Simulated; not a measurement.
**ScH₂: what symmetry allows forces and stress to be**

```yaml
crystal:
  lattice:
    - [0.00000, 2.39158, 2.39158]
    - [2.39158, 0.00000, 2.39158]
    - [2.39158, 2.39158, 0.00000]
  atoms:
    - { symbol: Sc, position: [0.00941, 0.99059, 0.00941] }
    - { symbol: H, position: [0.25000, 0.25000, 0.25000] }
    - { symbol: H, position: [0.75000, 0.75000, 0.75000] }
```

Method: DFT PBE, scalar-relativistic, plane waves, PAW.

Plane waves to 420 eV, a k mesh through Γ of 14×14×14 on the computed 3-atom cell and Gaussian smearing (0.10 eV); no spin polarisation.

This distorted cell has space group I4mm, with 8 operations.

Q: Without a calculation: in which directions can each atom feel a force?

A: A force must be left unchanged by every operation that keeps its atom in place, so it lies in the space that those operations leave fixed. Atoms that the group maps onto each other feel forces of one size.
| atom | site symmetry | operations at the site | equivalent to atom | allowed force (Cartesian) |
| --- | --- | --- | --- | --- |
| Sc1 | 4mm | 8 | 1 | along (0.00, 1.00, 0.00) |
| H2 | 2mm. | 4 | 2 | along (0.00, 1.00, 0.00) |
| H3 | 2mm. | 4 | 2 | along (0.00, 1.00, 0.00) |

That leaves 2 independent force components of 9, tied by 1 condition that the forces sum to zero, so 1 remains. A relaxation in this cell that keeps the symmetry moves the atoms in these directions alone.

Q: And the stress tensor?

A: It must be invariant under the point group, which leaves 2 independent components: yz, xz, xy vanish; xx = zz.

Q: Do the computed values obey this?

A: Yes. Forces (eV/Å):
```
Sc1  0.000 -0.300  0.000
H2   0.000  0.150  0.000
H3   0.000  0.150  0.000
```

Stress (GPa, compression positive, xx yy zz yz xz xy): -0.33 -0.40 -0.33 0.00 0.00 0.00. The program imposes the same operations on density, forces and stress, so this confirms the analysis and is no independent test of the calculation.

The PBE single point behind this (3 atoms in its input) took 6 s of wall time on one thread (processor not recorded). The program was a development build.
